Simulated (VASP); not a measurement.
# WO3 (Pm-3m) in VASP: G0W0 quasiparticle levels with PBE

Aim: the G0W0 quasiparticle levels of WO3 with PBE.

Program: VASP 6.6.1. These are calculated values, not measurements. Logs are shortened: lines on timing, memory, paths and dates and some standing lists are left out, and cuts for length are marked.

**1. The structure**

Symmetry: Pm-3m, No. 221, cubic system. Conventional cell: a = 3.806 Å, b = 3.806 Å, c = 3.806 Å, α = 90.00°, β = 90.00°, γ = 90.00°. W (site symmetry m-3m) has 6 O at 1.90 Å as nearest neighbours. O (site symmetry 4/mmm) is surrounded by 2 W at 1.90 Å.

The cell comes from a database or a generator and needn't be the stable form of this composition.

**2. G0W0 quasiparticle levels, PBE**

File POSCAR:

```
WO3
1.0
    3.8062047500      0.0000000000      0.0000000000
    0.0000000000      3.8062047500      0.0000000000
    0.0000000000      0.0000000000      3.8062047500
W O
1 3
Direct
    0.0000000000      0.0000000000      0.0000000000
    0.5000000000      0.0000000000      0.0000000000
    0.0000000000      0.5000000000      0.0000000000
    0.0000000000      0.0000000000      0.5000000000
```

File INCAR.step1:

```
SYSTEM = WO3
  PREC = Accurate
  ENCUT = 450
  EDIFF = 1E-8
  ISMEAR = 0
  SIGMA = 0.01
  LREAL = .False.
  LASPH = .True.
  NELM = 80
  ALGO = Fast
  LWAVE = .True.
  LCHARG = .False.
  GGA = PE
```

File INCAR.step2:

```
SYSTEM = WO3
  PREC = Accurate
  ENCUT = 450
  EDIFF = 1E-8
  ISMEAR = 0
  SIGMA = 0.01
  LREAL = .False.
  LASPH = .True.
  NELM = 1
  ALGO = Exact
  LWAVE = .True.
  LCHARG = .False.
  GGA = PE
  NBANDS = 201
  LOPTICS = .True.
  ISTART = 1
```

File INCAR.step3:

```
SYSTEM = WO3
  PREC = Accurate
  ENCUT = 450
  EDIFF = 1E-8
  ISMEAR = 0
  SIGMA = 0.01
  LREAL = .False.
  LASPH = .True.
  ALGO = EVGW0
  LWAVE = .True.
  LCHARG = .False.
  GGA = PE
  NELMGW = 1
  NBANDS = 201
  ENCUTGW = 100
  NOMEGA = 64
  PRECFOCK = Fast
  ISTART = 1
  NBANDSGW = 24
```

File INCAR.step4:

```
SYSTEM = WO3
  PREC = Accurate
  ENCUT = 450
  EDIFF = 1E-8
  ISMEAR = 0
  SIGMA = 0.01
  LREAL = .False.
  LASPH = .True.
  ALGO = BSE
  LWAVE = .False.
  LCHARG = .False.
  GGA = PE
  NBANDS = 201
  ENCUTGW = 100
  NBANDSO = 4
  NBANDSV = 6
  ANTIRES = 0
  OMEGAMAX = 20
  PRECFOCK = Fast
  ISTART = 1
  NBSEEIG = 10
```

File KPOINTS:

```
Automatic mesh
0
Gamma
  4 4 4
  0 0 0
```

Potentials or basis: VASP PAW PBE potentials, release 64 (W_sv_GW, O_GW).

Started as:

```sh
$ cat potpaw_PBE.64/W_sv_GW/POTCAR potpaw_PBE.64/O_GW/POTCAR > POTCAR
$ cp INCAR.step1 INCAR
$ mpirun -np 1 vasp_std > vasp.out
$ cp INCAR.step2 INCAR
$ mpirun -np 1 vasp_std > vasp.out
$ cp INCAR.step3 INCAR
$ mpirun -np 1 vasp_std > vasp.out
$ cp INCAR.step4 INCAR
$ mpirun -np 1 vasp_std > vasp.out
```

OUTCAR:

```text
SYSTEM = WO3
   PREC = Accurate
   ENCUT = 450
   EDIFF = 1E-8
   ISMEAR = 0
   LREAL = .False.
   LASPH = .True.
   GGA = PE
   ENCUTGW = 100
   PRECFOCK = Fast
   ISTART = 1

 ion  position               nearest neighbor table
   1  0.000  0.000  0.000-   2 1.90   3 1.90   4 1.90   4 1.90   3 1.90   2 1.90
   2  0.500  0.000  0.000-   1 1.90   1 1.90
   3  0.000  0.500  0.000-   1 1.90   1 1.90
   4  0.000  0.000  0.500-   1 1.90   1 1.90

  LATTYP: Found a simple cubic cell.
 ALAT       =     3.8062047500

  Lattice vectors:

 A1 = (   3.8062047500,   0.0000000000,   0.0000000000)
 A2 = (   0.0000000000,   3.8062047500,   0.0000000000)
 A3 = (   0.0000000000,   0.0000000000,   3.8062047500)

Analysis of symmetry for initial positions (statically):
=====================================================================
 Subroutine PRICEL returns:
 Original cell was already a primitive cell.

 Routine SETGRP: Setting up the symmetry group for a
 simple cubic supercell.

 Subroutine GETGRP returns: Found 48 space group operations
 (whereof 48 operations were pure point group operations)
 out of a pool of 48 trial point group operations.

The static configuration has the point symmetry O_h .

Analysis of symmetry for dynamics (positions and initial velocities):
=====================================================================
 Subroutine PRICEL returns:
 Original cell was already a primitive cell.

 Routine SETGRP: Setting up the symmetry group for a
 simple cubic supercell.

 Subroutine GETGRP returns: Found 48 space group operations
 (whereof 48 operations were pure point group operations)
 out of a pool of 48 trial point group operations.

The dynamic configuration has the point symmetry O_h .

 Subroutine INISYM returns: Found 48 space group operations
 (whereof 48 operations are pure point group operations),
 and found     1 'primitive' translations

----------------------------------------------------------------------------------------

                                     Primitive cell

  volume of cell :      55.1412

  direct lattice vectors                    reciprocal lattice vectors
     3.806204750  0.000000000  0.000000000     0.262728903  0.000000000  0.000000000
     0.000000000  3.806204750  0.000000000     0.000000000  0.262728903  0.000000000
     0.000000000  0.000000000  3.806204750     0.000000000  0.000000000  0.262728903

  length of vectors
     3.806204750  3.806204750  3.806204750     0.262728903  0.262728903  0.262728903

  position of ions in fractional coordinates (direct lattice)
     0.000000000  0.000000000  0.000000000
     0.500000000  0.000000000  0.000000000
     0.000000000  0.500000000  0.000000000
     0.000000000  0.000000000  0.500000000

  ion indices of the primitive-cell ions
   primitive index   ion index
                 1           1
                 2           2
                 3           3
                 4           4

----------------------------------------------------------------------------------------

 KPOINTS: Automatic mesh

Automatic generation of k-mesh.
 Grid dimensions read from file:
 generate k-points for:    4    4    4

 Generating k-lattice:

  Cartesian coordinates                     Fractional coordinates (reciprocal lattice)
     0.065682226  0.000000000  0.000000000     0.250000000  0.000000000  0.000000000
     0.000000000  0.065682226  0.000000000     0.000000000  0.250000000  0.000000000
     0.000000000  0.000000000  0.065682226     0.000000000  0.000000000  0.250000000

  Length of vectors
     0.065682226  0.065682226  0.065682226

  Shift w.r.t. Gamma in fractional coordinates (k-lattice)
     0.000000000  0.000000000  0.000000000

 Subroutine IBZKPT returns following result:
 ===========================================

 Found     10 irreducible k-points:

 Following reciprocal coordinates:
            Coordinates               Weight
  0.000000  0.000000  0.000000      1.000000
  0.250000  0.000000  0.000000      6.000000
  0.500000  0.000000  0.000000      3.000000
  0.250000  0.250000  0.000000     12.000000
  0.500000  0.250000  0.000000     12.000000
  0.500000  0.500000  0.000000      3.000000
  0.250000  0.250000  0.250000      8.000000
  0.500000  0.250000  0.250000     12.000000
  0.500000  0.500000  0.250000      6.000000
  0.500000  0.500000  0.500000      1.000000
   k-points           NKPTS =     10   k-points in BZ     NKDIM =     64   number of bands    NBANDS=    201
   number of dos      NEDOS =    301   number of ions     NIONS =      4
   total plane-waves  NPLWV =  21952
   dimension x,y,z NGX =    28 NGY =   28 NGZ =   28
   dimension x,y,z NGXF=    56 NGYF=   56 NGZF=   56
   ions per type =               1   3
   NGX,Y,Z   is equivalent  to a cutoff of  12.23, 12.23, 12.23 a.u.
   NGXF,Y,Z  is equivalent  to a cutoff of  24.46, 24.46, 24.46 a.u.
 SYSTEM =  WO3
   PREC   = accura    normal or accurate (medium, high low for compatibility)
   ISTART =      1    job   : 0-new  1-cont  2-samecut
   ICHARG =      0    charge: 1-file 2-atom 10-const
   ISPIN  =      1    spin polarized calculation?
   LNONCOLLINEAR =      F non collinear calculations
   LSORBIT =      F    spin-orbit coupling
   LASPH  =      T    aspherical Exc in radial PAW
   ENCUT  =  450.0 eV  33.07 Ry    5.75 a.u.   6.58  6.58  6.58*2*pi/ulx,y,z
   NELM   =     60;   NELMIN=  2; NELMDL=  0     # of ELM steps
   EDIFF  = 0.1E-07   stopping-criterion for ELM
   LREAL  =      F    real-space projection
   EDIFFG = 0.1E-06   stopping-criterion for IOM
   NSW    =      0    number of steps for IOM
   IBRION =     -1    ionic relax: 0-MD 1-quasi-New 2-CG
   NFREE  =      0    steps in history (QN), initial steepest desc. (CG)
   ISIF   =      0    stress and relaxation
   ISYM   =      3    0-nonsym 1-usesym 2-fastsym
   POTIM  = 0.5000    time-step for ionic-motion
   TEBEG  =    0.0;   TEEND  =   0.0 temperature during run
   PSTRESS=    0.0 pullay stress
   NELECT =      32.0000    total number of electrons
   NUPDOWN=      -1.0000    fix difference up-down
   EMIN   =  10.00;   EMAX   =-10.00  energy-range for DOS
   EFERMI =   0.00;   METHOD = LEGACY
   ISMEAR =     0;   SIGMA  =   0.01  broadening in eV -4-tet -1-fermi 0-gaus
   EFERMI_NEDOS =   21; number of points for ismear=-14 and -15
   IALGO  =     38    algorithm
   IMIX   =      4    mixing-type and parameters
     AMIX     =   0.40;   BMIX     =  1.00
     AMIX_MAG =   1.60;   BMIX_MAG =  1.00
  volume/ion in A,a.u.               =      13.79        93.03
  Fermi-wavevector in a.u.,A,eV,Ry     =   1.365524  2.580466 25.370183  1.864656
  Thomas-Fermi vector in A             =   2.491745
   LORBIT       =      0    0 simple, 1 ext, 2 COOP (PROOUT), +10 PAW based schemes
   GGA     = PE    functional components
   LHFCALC =     T    Hartree Fock is set to
   PRECFOCK=fast      Normal, Fast or Accurate (Low or Medium for compatibility)
   ENCUT4O =  -1.0   cutoff for four orbital integrals eV
   NKREDX  =     1    reduce k-point grid by
   NKREDY  =     1    reduce k-point grid by
   NKREDZ  =     1    reduce k-point grid by
   AEXX    =    1.0000 exact exchange contribution
   HFSCREEN=    0.0000 screening length (either q_TF or 0.3 A-1)
   HFSCREENC=   0.0000 screening length for correlation (either q_TF or 0.3 A-1)
   ENCUTFOCK=  -1.0 apply spherical cutoff to Coloumb kernel
   IVDW    =     0    specifies the selected vdW correction
   LEPSILON=     F    determine dielectric tensor
   LRPA    =     F    only Hartree local field effects (RPA)
   LRPAFORCE           =     F    calculate RPA forces
   ENCUTGW             = 100.0    cutoff for response function in eV
   ENCUTGWSOFT         =  80.0    soft cutoff for Coulomb kernel in GW response function in eV
   ENCUTLF             =  -1.0    cutoff for local field effects
   NELMGW              =     1    number of iterations in solving QP/BSE equation
   NELMHF              =     1    number of iterations in the inner HF iteration
   NKREDLFX            =     1    NKREDLFY  =   1   NKREDLFZ  =   1
 non-spin polarized calculation
 Gauss-broadening in eV      SIGMA  =   0.01
  energy-cutoff  :      450.00
  volume of cell :       55.14
 maximum number of plane-waves:      1222
 NGX is ok and might be reduce to    28
  NGX = 16; NGY = 16; NGZ = 16
   NGX = 13   NGY = 13   NGZ = 13
 maximum number of plane-waves:       136
 NGX is ok and might be reduce to    14

 BSE (scaLAPACK) attempting allocation of   0.038 Gbyte  rank=   1536

 total amount of memory used by VASP MPI-rank0   403867. kBytes
=======================================================================

    BSESET:  cpu time      0.0000: real time     48.5971
   BSEDIAG:  cpu time      0.0000: real time     12.4333
   BSEOSZI:  cpu time      0.0000: real time      0.4454
```

OUTCAR.step2:

```text
SYSTEM = WO3
   PREC = Accurate
   ENCUT = 450
   EDIFF = 1E-8
[... 859 lines left out ...]
  --------------------------------------------------------------------------------------------------------------
     0.00000    16.61472    16.61472    16.61472    -0.00000    -0.00000    -0.00000
     2.42323    -2.33204    -2.33204    -2.33204    -0.00000    -0.00000    -0.00000
     4.84645    -1.65871    -1.65871    -1.65871    -0.00000     0.00000     0.00000
     7.26968     1.78285     1.78285     1.78285    -0.00000     0.00000     0.00000
     9.69290    -0.98304    -0.98304    -0.98304     0.00000     0.00000     0.00000
    12.11613     0.85410     0.85410     0.85410    -0.00000     0.00000     0.00000
[... 92 lines left out ...]
   237.47610     0.98578     0.98578     0.98578    -0.00000     0.00000     0.00000
   239.89933     0.98608     0.98608     0.98608    -0.00000     0.00000     0.00000
```

Run time: 15 min. Hardware: 1 thread of AMD EPYC 7R43 (Zen 3), shared host; peak memory 0.49 GiB.

Results:

- Band gap on the k mesh, mean-field level: 0.59 eV, indirect (least direct gap 1.63 eV)
- Quasiparticle gap: 1.25 eV
- Least direct quasiparticle gap: 2.39 eV

Dielectric function (mean over the directions given):
```csv
energy (eV),real part,imaginary part
0.32,12.23,0.13
0.96,14.28,0.60
1.60,23.36,3.48
2.32,-24.31,16.44
2.96,-2.94,1.25
3.68,3.07,0.76
4.32,8.85,2.95
5.04,-9.45,6.64
5.69,-1.69,1.66
6.41,-1.18,0.97
7.05,1.16,1.36
7.69,-4.59,4.85
8.41,0.41,0.46
9.05,3.80,5.16
9.77,-3.79,2.22
10.41,-1.93,0.98
11.13,-1.52,0.22
11.77,-0.67,0.14
12.49,-0.41,0.16
13.13,-0.23,0.14
13.77,-0.10,0.11
14.49,0.14,0.24
15.14,0.02,0.04
15.86,0.21,0.02
16.50,0.26,0.02
17.22,0.35,0.01
17.86,0.42,0.01
18.58,0.47,0.01
19.22,0.52,0.01
19.94,0.56,0.01
```

Lowest excitation energies (eV) and strengths:
```tsv
energy	strength
2.050	2.96
2.050	2.95
2.055	0
2.072	71.5
2.072	71.5
2.075	69.4
2.159	0
2.159	0
2.161	0
2.215	4.76
```

Caveat: bands, screening cutoff and mesh are small and nothing is extrapolated, so the quasiparticle values aren't converged; spectra need much finer meshes, so this one isn't converged; spin-orbit coupling is left out, which moves the levels of the heavy elements.
